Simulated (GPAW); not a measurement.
Cu3Pt:

```xyz
4
Lattice="3.7100 0.0000 0.0000 0.0000 3.7100 0.0000 0.0000 0.0000 3.7100" Properties=species:S:1:pos:R:3 pbc="T T T"
Pt    0.0000    0.0000    0.0000
Cu    1.8550    1.8550    0.0000
Cu    1.8550    0.0000    1.8550
Cu    0.0000    1.8550    1.8550
```

- Program: GPAW 26.7.0
- Task: single point
- Functional: PBEsol
- Potentials or basis: PAW data sets generated in the run's folder for this functional
- Cutoff: 600 eV
- Basis: pw
- k mesh: 7 × 7 × 7
- Occupations: fermi-dirac, width 0.05 eV
- Spin: no spin polarisation

On this cell: pressure -4.6 GPa; largest force zero by symmetry; band gap on the k mesh none (metal or under the smearing width).

The same run follows on a disturbed copy (atoms moved at random, drawn with an rms of 0.05 Å):

```
Pt Cu
1.0
     3.71000    0.00000    0.00000
     0.00000    3.71000    0.00000
     0.00000    0.00000    3.71000
Pt Cu
1 3
Direct
  0.00871 0.99377 0.99237
  0.50309 0.50431 0.00551
  0.48735 0.00597 0.50376
  0.01087 0.50493 0.52404
```

Q: What does the disturbed cell give?

A: The energy (extrapolated to zero smearing) moves by +20.8 meV/atom; pressure -3.5 GPa; largest force 1.121 eV/Å; band gap on the k mesh none (metal or under the smearing width).

Forces on the atoms (eV/Å):
```
Pt  -0.544  0.447  0.872
Cu   0.205 -0.195  0.156
Cu   0.617 -0.018 -0.249
Cu  -0.278 -0.234 -0.779
```

Stress tensor (GPa, compression positive):
```
-3.85 -0.07 -0.33
-0.07 -3.28  0.51
-0.33  0.51 -3.46
```

Caveats: with these Cu and Au data sets, volumes or pressures lay over 1.5 % or 2 GPa off other programs in two to four cells of ten.

Run times: of two timed runs behind this (PBEsol single point; inputs of 4 atoms), the shorter needed 27 s of wall time and the longer 3.2 min, on one thread of Intel Xeon Platinum 8488C (Sapphire Rapids). The hosts were shared with other jobs.
